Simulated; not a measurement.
# InP (P6_3mc): settings compared

Aim: see how the results for InP move with the level of theory and the settings. Levels: LDA, PBE. Tasks: relaxation of cell and atoms.

Everything below comes from runs of the program. Logs are shortened: lines on timing, memory, paths and dates and some standing lists are left out, and cuts for length are marked.

## 1. Starting point

It takes space group P6_3mc (No. 186, hexagonal). The conventional cell has a = 4.168 Å, b = 4.168 Å, c = 6.840 Å, α = 90.00°, β = 90.00°, γ = 120.00°. In (site symmetry 3m) is surrounded by 4 P at 2.55 to 2.56 Å. P (site symmetry 3m) has 4 In at 2.55 to 2.56 Å as nearest neighbours.

Measurements of this composition are mostly on another form, of space group No. 216.

## 2. Relaxation of cell and atoms, LDA

input.yaml reads:

```yaml
crystal:
  lattice:
    - [4.1681106533, 0.0, 0.0]
    - [-2.0840553266, 3.6096897115, 0.0]
    - [0.0, 0.0, 6.83999007]
  atoms:
    - { symbol: In, position: [0.3333333333, 0.6666666667, 0.00019625] }
    - { symbol: In, position: [0.6666666667, 0.3333333333, 0.50019625] }
    - { symbol: P, position: [0.3333333333, 0.6666666667, 0.37480475] }
    - { symbol: P, position: [0.6666666667, 0.3333333333, 0.87480475] }
hamiltonian:
  xc: lda
  pseudopotentials: { kind: paw }
kpoints:
  mp_grid: { grid: [7, 7, 4] }
scf:
  occupations: { method: fermi_dirac, width: 0.05 }
output:
  forces: true
  stress: true
relax:
  f_tol: 0.01
  max_steps: 40
  cell: { stress_tol: 0.05 }
```

Potentials or basis: built-in PAW.

Command:

```console
> dft run input.yaml --threads 2 --pin off --max-ram 5120MiB --backend cpu --events-out ev --progress --plain --runs-dir out
```

Log:

```text
Warning: RAYON_NUM_THREADS=2 ignored (pool sized by the plan → 2); use --threads N
Engine: dft, aarch64-unknown-linux-gnu
Pseudopotentials: kind: paw
Pseudopotential: In, paw, valence charge 13, recommended cutoff 420 eV (normal), In.paw
Pseudopotential: P, paw, valence charge 5, recommended cutoff 420 eV (normal), P.paw
Functional definition: SPW92
  exchange = slater_x
  correlation = pw_c
Crystal: 4 atoms, lattice volume = 102.912 Å³
Basis set: ecut = 420 eV, 1985 PW (Γ)
Bands: 22, of which v1, the nominal top of the filled ones, is band 18 counted from 1 (17 counted from 0)
Symmetry: 12 space group operations
Space group: P63mc (ITA 186), of the structure as read, at distance tolerance 4.7e-5 Å
k-points: 24 of 196 (time reversal used)
Non-local potential: In, projectors of the file, l = 0: 2, l = 1: 2, l = 2: 2, l = 3: 2
Non-local potential: P, projectors of the file, l = 0: 2, l = 1: 2, l = 2: 2
PAW form: soft (Blöchl's): semilocal exchange-correlation on the pseudo side does not see the compensation charge
PAW frozen core: In, regenerated for the run's functional, and the local potential with it (the file was generated under x = pbe(κ = 0.804, μ = 0.2195149727645171), c = pbe(β = 0.06672455060314922))
PAW frozen core: P, regenerated for the run's functional, and the local potential with it (the file was generated under x = pbe(κ = 0.804, μ = 0.2195149727645171), c = pbe(β = 0.06672455060314922))
PAW one-centre angular grid: In, 590 points (default); XC on 64 Gauss nodes
PAW one-centre angular grid: P, 110 points (default); XC on 64 Gauss nodes
Initial density: superposition of atomic densities (neutral atoms: chi_scale 0, normalization atom), corrected by the library's trained network
Initial wavefunctions: pseudopotential atomic-orbital guess
Functional: x = slater, c = lda
SCF iter   1: F=—  HF=-12367.067952 eV  |F-HF|=—  |Δ(HF+E_count)|=         —  Δρ=8.17e-3  dr2=7.14e-2  ethr=1.77e-3  ⟨swp⟩=7.3  Hψ=2769  notcnv=0
preconditioner: auto → Resta (q_TF=auto, 2.290 Å⁻¹)  ε∞=3.8  [insulator: Δε(μ)=0.360 eV  Ē_g=13.062 eV  σ=0.050 eV  W_gap=0.94  n_scr=22 (ndim 8)  ℏωp=22.0 eV  f_vac=0.034  D(μ)=0.02/eV (n_scr^D=0)  ε∞_Penn≈3.8]
SCF iter   2: F=—  HF=-12367.047326 eV  |F-HF|=—  |Δ(HF+E_count)|=   2.06e-2  Δρ=3.53e-3  dr2=1.26e-2  ethr=1.98e-4  ⟨swp⟩=2.0  Hψ=895  notcnv=0
SCF iter   3: F=—  HF=-12367.043633 eV  |F-HF|=—  |Δ(HF+E_count)|=   3.69e-3  Δρ=6.11e-4  dr2=3.91e-4  ethr=3.51e-5  ⟨swp⟩=3.0  Hψ=989  notcnv=0
SCF iter   4: F=—  HF=-12367.043615 eV  |F-HF|=—  |Δ(HF+E_count)|=   1.86e-5  Δρ=1.29e-4  dr2=2.53e-5  ethr=1.09e-6  ⟨swp⟩=3.0  Hψ=954  notcnv=0
SCF iter   5: F=—  HF=-12367.043611 eV  |F-HF|=—  |Δ(HF+E_count)|=   3.73e-6  Δρ=4.62e-5  dr2=3.20e-6  ethr=7.03e-8  ⟨swp⟩=2.0  Hψ=999  notcnv=0
SCF iter   6: F=—  HF=-12367.043612 eV  |F-HF|=—  |Δ(HF+E_count)|=   9.55e-7  Δρ=1.02e-5  dr2=1.42e-7  ethr=8.90e-9  ⟨swp⟩=2.4  Hψ=828  notcnv=0
SCF iter   7: F=-12367.043612 eV  HF=-12367.043612 eV  |F-HF|=1.78e-9  |Δ(HF+E_count)|=   5.64e-8  Δρ=1.64e-6  dr2=3.99e-9  ethr=2.78e-10  ⟨swp⟩=4.9  Hψ=1758  notcnv=0
SCF 1 converged in 7 iterations: F = -12367.043612 eV  dr2 = 3.99e-9
[... 33 lines left out ...]
relax step   4: F+E_penalty+E_count = -12367.07891278 eV  Δ(F+E_penalty+E_count) = -3.047e-5 eV  max|allowed force component| = 1.013e-4 eV/Å  Δτ_max = 0.0002 Å  P = -0.001 GPa  Ω = 98.848 Å³  energy of the carried Pulay correction = +8.924e-4 eV  (4 SCF iters, dr2 threshold 1.15e-8 eV, accepted)
Initial wavefunctions: pseudopotential atomic-orbital guess (no wavefunctions were taken with the density)
iter 1 solved again at ethr=4.19e-8 eV; its pass at ethr=3.10e-3 eV (dr2=1.51e-5 eV) is discarded
SCF iter   1: F=—  HF=-12367.078071 eV  |F-HF|=—  |Δ(HF+E_count)|=         —  Δρ=4.66e-5  dr2=3.22e-7  ethr=4.19e-8  ⟨swp⟩=4.3  Hψ=4608  notcnv=0
SCF iter   2: F=—  HF=-12367.078072 eV  |F-HF|=—  |Δ(HF+E_count)|=   7.44e-7  Δρ=2.28e-5  dr2=7.35e-8  ethr=8.94e-10  ⟨swp⟩=2.1  Hψ=952  notcnv=0
SCF iter   3: F=—  HF=-12367.078072 eV  |F-HF|=—  |Δ(HF+E_count)|=   5.21e-8  Δρ=4.57e-6  dr2=3.81e-9  ethr=2.04e-10  ⟨swp⟩=2.3  Hψ=941  notcnv=0
SCF iter   4: F=-12367.078072 eV  HF=-12367.078072 eV  |F-HF|=9.09e-12  |Δ(HF+E_count)|=   1.37e-9  Δρ=1.60e-7  dr2=1.35e-11  ethr=1.00e-12  ⟨swp⟩=4.3  Hψ=2394  notcnv=0
SCF 5 converged in 4 iterations: F = -12367.078072 eV  dr2 = 1.35e-11
relax step   5: F+E_penalty+E_count = -12367.07807206 eV  Δ(F+E_penalty+E_count) = +8.407e-4 eV  max|allowed force component| = 8.400e-5 eV/Å  Δτ_max = 0.0000 Å  P = -0.005 GPa  Ω = 98.848 Å³  stress off target by 5.18e-3 GPa  SCF on the basis re-selected at this cell (its energy is not comparable with the rows above)  (4 SCF iters)
basis re-selected at this cell: Δ(F+E_penalty+E_count) = +8.407e-4 eV, ΔP = -0.004 GPa vs the last step (what re-selecting the basis moved, of the pressure what is left beyond the Pulay correction that the steps carried, after the strain that the cell walked since its last selection, with what the two solves' SCF thresholds leave and, on support functions, any second-order correction that the steps lacked; it is no measure of the basis error at this ecutwfc). This SCF's stress stands 5.18e-3 GPa from its target on what of the cell is left free (relax.cell.stress_tol is 5.00e-2 GPa) and its largest allowed force component is 8.40e-5 eV/Å (relax.f_tol is 1.00e-2 eV/Å): within both
SCF converged after 4 iterations
Free energy (F): -12367.078072 eV
Harris-Foulkes:  -12367.078072 eV  (|F-HF|=9.09e-12)
Internal energy: -12367.078053 eV  (E = F + TS)
E sigma→0 (E₀):  -12367.078063 eV
Entropy (-TS):   -0.000019 eV (-0.005 meV/atom)
Fermi energy:    7.366795 eV
--- Per-component energies (eV) ---
  E_band       = -107.141450
  E_kinetic    = 630.031431
  E_local      = -2788.445829  (includes V_loc(G=0)·N_el)
  E_nonlocal   = 811.577748
  E_hartree    = 1094.853266
  E_xc         = -549.198371
  E_vxc        = -323.774964  (∫ρ·V_xc dr)
  E_paw        = -9112.855100  (= ΣΔE_a)
  E_vpaw       = -626.236551  (= ΣTr[D̂ρ^β])
  E_aug_tail   = 0.000058  (compensation charges beyond the density's cutoff)
  E_ewald      = -2453.845031
  E_core_change = 0.803776  (= ΣΔE_core)
  E_smearing   = -0.000019  (= −TS)
  E_closure    = 0.000000  (closes the sum)
  Σ components = -12367.078072   (vs F -12367.078072, Δ=0.00e0)
--- Forces (eV/Å), atoms counted from 1 ---
  atom   1  In     0.00000000    -0.00000000    -0.00008433
  atom   2  In    -0.00000000     0.00000000    -0.00008433
  atom   3  P      0.00000000    -0.00000000     0.00008368
  atom   4  P     -0.00000000     0.00000000     0.00008368
  max |Σ_I F_I| component: 1.32e-6 eV/Å
--- Stress (GPa, compression-positive) ---
       -0.004673       0.000000       0.000000
        0.000000      -0.004673      -0.000000
        0.000000      -0.000000      -0.005180
  P = ⅓ Tr σ = -0.0048 GPa (-0.048 kbar)
--- Relaxed structure (4 steps of the walk, 4 accepted, 1 SCFs on fresh bases) ---
  F+E_penalty+E_count = -12367.07807206 eV   max|allowed force component| = 8.400e-5 eV/Å   (the final SCF, on the basis selected at the relaxed cell)
  cell:  # Å, volume = 98.8479 Å³
    - [4.111496008516445, -2.8475433672638648e-11, -2.2840043913533357e-34]
    - [-2.055748004233562, 3.5606599909478, 2.1310051082931453e-34]
    - [-3.748117230132068e-34, 0.0, 6.7520746172427]
  atoms:
    - { symbol: In, position: [0.3333333333333332, 0.6666666666666665, 0.0003045286359202649] }
    - { symbol: In, position: [0.6666666666666665, 0.33333333333333326, 0.5003045286359202] }
    - { symbol: P, position: [0.3333333333333332, 0.6666666666666665, 0.3746964713640798] }
    - { symbol: P, position: [0.6666666666666665, 0.33333333333333326, 0.8746964713640798] }
```

It took 8.2 s on 2 threads of Arm Neoverse V2, shared host; peak memory 0.34 GiB.

Results:

```yaml
Free_energy: -12367.0781 eV
Relaxed_volume: 24.71 Å³/atom
Relaxed_cell: a = 4.111 Å, b = 4.111 Å, c = 6.752 Å, α = 90.00°, β = 90.00°, γ = 120.00°
Space_group_after_relaxing_to_0.05_Å: P6_3mc (No. 186)
Energy_gained_by_relaxing: 8.6 meV/atom
Ionic_steps: 5
Pressure_after_relaxing: 0.0 GPa
Band_gap_on_the_k_mesh: 0.64 eV
```

Step by step:
```csv
step,energy change (eV),largest force (eV/Å),volume (Å³)
1,0.0000,0.0048,102.91
2,-0.0333,0.0039,97.86
3,-0.0353,0.0007,98.92
4,-0.0353,0.0001,98.85
5,-0.0345,0.0001,98.85
```

Final structure:
```
In P
1.0
     4.11150    0.00000    0.00000
    -2.05575    3.56066    0.00000
     0.00000    0.00000    6.75207
In P
2 2
Cartesian
  0.0000 2.3738 0.0021
  2.0557 1.1869 3.3781
  0.0000 2.3738 2.5300
  2.0557 1.1869 5.9060
```

Caveat: odd divisions of the mesh miss points on the zone boundary, where band edges often lie, so the gap on the mesh can be too wide; the plane-wave basis is chosen anew once the cell has moved, so the energies of steps on either side of that aren't comparable; spin-orbit coupling is left out, which moves the levels of the heavy elements; the PAW data sets come from PBE, with cores solved anew for the run's functional, which leaves a small shift of forces and pressure. Expect the measured gap to be larger: semilocal functionals such as LDA lack the derivative discontinuity.

## 3. Relaxation of cell and atoms, PBE

input.yaml, as its differences from that of step 2:

```diff
@@ -11,3 +11,3 @@
 hamiltonian:
-  xc: lda
+  xc: pbe
   pseudopotentials: { kind: paw }
```

Potentials or basis: built-in PAW.

Command:

```console
> dft run input.yaml --threads 2 --pin off --max-ram 5120MiB --backend cpu --events-out ev --progress --plain --runs-dir out
```

Log:

```text
Warning: RAYON_NUM_THREADS=2 ignored (pool sized by the plan → 2); use --threads N
Engine: dft, aarch64-unknown-linux-gnu
Pseudopotentials: kind: paw
Pseudopotential: In, paw, valence charge 13, recommended cutoff 420 eV (normal), In.paw
Pseudopotential: P, paw, valence charge 5, recommended cutoff 420 eV (normal), P.paw
Functional definition: PBE
  parameter kappa = 0.804
  parameter beta = 0.06672455060314922
  exchange = pbe_x(kappa = kappa, mu = beta*pi^2/3)
  correlation = pbe_c(beta = beta)
Crystal: 4 atoms, lattice volume = 102.912 Å³
Basis set: ecut = 420 eV, 1985 PW (Γ), exchange–correlation on 60×60×96 points (8 copies of the dense FFT grid, shifted against one another)
Bands: 22, of which v1, the nominal top of the filled ones, is band 18 counted from 1 (17 counted from 0)
Symmetry: 12 space group operations
Space group: P63mc (ITA 186), of the structure as read, at distance tolerance 4.7e-5 Å
k-points: 24 of 196 (time reversal used)
Non-local potential: In, projectors of the file, l = 0: 2, l = 1: 2, l = 2: 2, l = 3: 2
Non-local potential: P, projectors of the file, l = 0: 2, l = 1: 2, l = 2: 2
PAW form: soft (Blöchl's): semilocal exchange-correlation on the pseudo side does not see the compensation charge
PAW one-centre angular grid: In, 590 points (default); XC on 64 Gauss nodes
PAW one-centre angular grid: P, 110 points (default); XC on 64 Gauss nodes
Initial density: superposition of atomic densities (neutral atoms: chi_scale 0, normalization atom), corrected by the library's trained network
Initial wavefunctions: pseudopotential atomic-orbital guess
Functional: x = pbe(κ = 0.804, μ = 0.2195149727645171), c = pbe(β = 0.06672455060314922)
SCF iter   1: F=—  HF=-12707.981384 eV  |F-HF|=—  |Δ(HF+E_count)|=         —  Δρ=1.83e-3  dr2=7.23e-3  ethr=1.77e-3  ⟨swp⟩=7.1  Hψ=2815  notcnv=0
preconditioner: auto → Resta (q_TF=auto, 2.290 Å⁻¹)  ε∞=3.8  [insulator: Δε(μ)=0.642 eV  Ē_g=13.236 eV  σ=0.050 eV  W_gap=1.00  n_scr=22 (ndim 8)  ℏωp=22.0 eV  f_vac=0.034  D(μ)=0.00/eV (n_scr^D=0)  ε∞_Penn≈3.8]
SCF iter   2: F=—  HF=-12707.974972 eV  |F-HF|=—  |Δ(HF+E_count)|=   6.41e-3  Δρ=9.10e-4  dr2=1.06e-3  ethr=2.01e-5  ⟨swp⟩=2.6  Hψ=1197  notcnv=0
SCF iter   3: F=—  HF=-12707.974812 eV  |F-HF|=—  |Δ(HF+E_count)|=   1.60e-4  Δρ=2.92e-4  dr2=1.68e-4  ethr=2.95e-6  ⟨swp⟩=3.0  Hψ=982  notcnv=0
SCF iter   4: F=—  HF=-12707.974865 eV  |F-HF|=—  |Δ(HF+E_count)|=   5.31e-5  Δρ=1.32e-4  dr2=2.41e-5  ethr=4.67e-7  ⟨swp⟩=2.0  Hψ=684  notcnv=0
SCF iter   5: F=—  HF=-12707.974885 eV  |F-HF|=—  |Δ(HF+E_count)|=   2.00e-5  Δρ=2.51e-5  dr2=7.40e-7  ethr=6.69e-8  ⟨swp⟩=3.0  Hψ=1112  notcnv=0
SCF iter   6: F=-12707.974886 eV  HF=-12707.974886 eV  |F-HF|=8.23e-8  |Δ(HF+E_count)|=   1.04e-6  Δρ=4.14e-6  dr2=2.52e-8  ethr=2.78e-10  ⟨swp⟩=5.6  Hψ=2109  notcnv=0
[... 37 lines left out ...]
SCF iter   6: F=-12707.990101 eV  HF=-12707.990101 eV  |F-HF|=9.09e-12  |Δ(HF+E_count)|=  5.38e-10  Δρ=9.98e-8  dr2=6.30e-12  ethr=1.00e-12  ⟨swp⟩=4.0  Hψ=2323  notcnv=0
SCF 4 converged in 6 iterations: F = -12707.990101 eV  dr2 = 6.30e-12
relax step   4: F+E_penalty+E_count = -12707.99010118 eV  Δ(F+E_penalty+E_count) = -6.876e-4 eV  max|allowed force component| = 7.499e-4 eV/Å  Δτ_max = 0.0000 Å  P = -0.016 GPa  Ω = 105.810 Å³  stress off target by 1.93e-2 GPa  SCF on the basis re-selected at this cell (its energy is not comparable with the rows above)  (6 SCF iters)
basis re-selected at this cell: Δ(F+E_penalty+E_count) = -6.876e-4 eV, ΔP = +0.000 GPa vs the last step (what re-selecting the basis moved, of the pressure what is left beyond the Pulay correction that the steps carried, after the strain that the cell walked since its last selection, with what the two solves' SCF thresholds leave and, on support functions, any second-order correction that the steps lacked; it is no measure of the basis error at this ecutwfc). This SCF's stress stands 1.93e-2 GPa from its target on what of the cell is left free (relax.cell.stress_tol is 5.00e-2 GPa) and its largest allowed force component is 7.50e-4 eV/Å (relax.f_tol is 1.00e-2 eV/Å): within both
SCF converged after 6 iterations
Free energy (F): -12707.990101 eV
Harris-Foulkes:  -12707.990101 eV  (|F-HF|=9.09e-12)
Internal energy: -12707.990036 eV  (E = F + TS)
E sigma→0 (E₀):  -12707.990069 eV
Entropy (-TS):   -0.000065 eV (-0.016 meV/atom)
Fermi energy:    6.696378 eV
--- Per-component energies (eV) ---
  E_band       = -122.315746
  E_kinetic    = 624.507967
  E_local      = -2861.346628  (includes V_loc(G=0)·N_el)
  E_nonlocal   = 802.630291
  E_hartree    = 1127.348155
  E_xc         = -551.991716
  E_vxc        = -318.122976  (∫ρ·V_xc dr)
  E_paw        = -9450.379670  (= ΣΔE_a)
  E_vpaw       = -624.680670  (= ΣTr[D̂ρ^β])
  E_aug_tail   = 0.000057  (compensation charges beyond the density's cutoff)
  E_ewald      = -2398.758491
  E_smearing   = -0.000065  (= −TS)
  E_closure    = 0.000000  (closes the sum)
  Σ components = -12707.990101   (vs F -12707.990101, Δ=0.00e0)
--- Forces (eV/Å), atoms counted from 1 ---
  atom   1  In     0.00000000    -0.00000000     0.00074984
  atom   2  In    -0.00000000     0.00000000     0.00074984
  atom   3  P      0.00000000    -0.00000000    -0.00074994
  atom   4  P     -0.00000000     0.00000000    -0.00074994
  max |Σ_I F_I| component: 1.87e-7 eV/Å
--- Stress (GPa, compression-positive) ---
       -0.019310      -0.000000       0.000000
       -0.000000      -0.019310       0.000000
        0.000000      -0.000000      -0.009841
  P = ⅓ Tr σ = -0.0162 GPa (-0.162 kbar)
--- Relaxed structure (3 steps of the walk, 3 accepted, 1 SCFs on fresh bases) ---
  F+E_penalty+E_count = -12707.99010118 eV   max|allowed force component| = 7.499e-4 eV/Å   (the final SCF, on the basis selected at the relaxed cell)
  cell:  # Å, volume = 105.8105 Å³
    - [4.207687864927355, -2.914165007081509e-11, 1.1420021956687586e-34]
    - [-2.1038439324384397, 3.6439645822371656, -7.649964151244114e-36]
    - [-1.4055439612995257e-34, -1.874058615066034e-34, 6.900985084264018]
  atoms:
    - { symbol: In, position: [0.3333333333333333, 0.6666666666666667, 8.993822328896398e-5] }
    - { symbol: In, position: [0.6666666666666665, 0.3333333333333333, 0.5000899382232891] }
    - { symbol: P, position: [0.3333333333333333, 0.6666666666666667, 0.3749110617767111] }
    - { symbol: P, position: [0.6666666666666665, 0.3333333333333333, 0.8749110617767112] }
```

Run time: 7.5 s. Hardware: 2 threads of Arm Neoverse V2, shared host; peak memory 0.35 GiB.

What came out:

| Item | Value |
| --- | --- |
| Free energy | -12707.9901 eV |
| Relaxed volume | 26.45 Å³/atom |
| Relaxed cell | a = 4.208 Å, b = 4.208 Å, c = 6.901 Å, α = 90.00°, β = 90.00°, γ = 120.00° |
| Space group after relaxing (to 0.05 Å) | P6_3mc (No. 186) |
| Energy gained by relaxing | 3.8 meV/atom |
| Ionic steps | 4 |
| Pressure after relaxing | 0.0 GPa |
| Band gap on the k mesh | 0.50 eV |

Step by step:
| step | energy change (eV) | largest force (eV/Å) | volume (Å³) |
| --- | --- | --- | --- |
| 1 | 0.0000 | 0.0009 | 102.91 |
| 2 | -0.0138 | 0.0019 | 106.38 |
| 3 | -0.0145 | 0.0008 | 105.81 |
| 4 | -0.0152 | 0.0008 | 105.81 |

Final structure:
```cif
data_structure
_symmetry_space_group_name_H-M 'P 1'
_symmetry_Int_Tables_number 1
_cell_length_a 4.2077
_cell_length_b 4.2077
_cell_length_c 6.9010
_cell_angle_alpha 90.000
_cell_angle_beta 90.000
_cell_angle_gamma 120.000
_cell_volume 105.81
loop_
_atom_site_label
_atom_site_type_symbol
_atom_site_fract_x
_atom_site_fract_y
_atom_site_fract_z
_atom_site_occupancy
In1 In 0.33333 0.66667 0.00009 1
In2 In 0.66667 0.33333 0.50009 1
P1 P 0.33333 0.66667 0.37491 1
P2 P 0.66667 0.33333 0.87491 1
```

Caveat: odd divisions of the mesh miss points on the zone boundary, where band edges often lie, so the gap on the mesh can be too wide; the plane-wave basis is chosen anew once the cell has moved, so the energies of steps on either side of that aren't comparable; spin-orbit coupling is left out, which moves the levels of the heavy elements. A k mesh can miss the band edges.
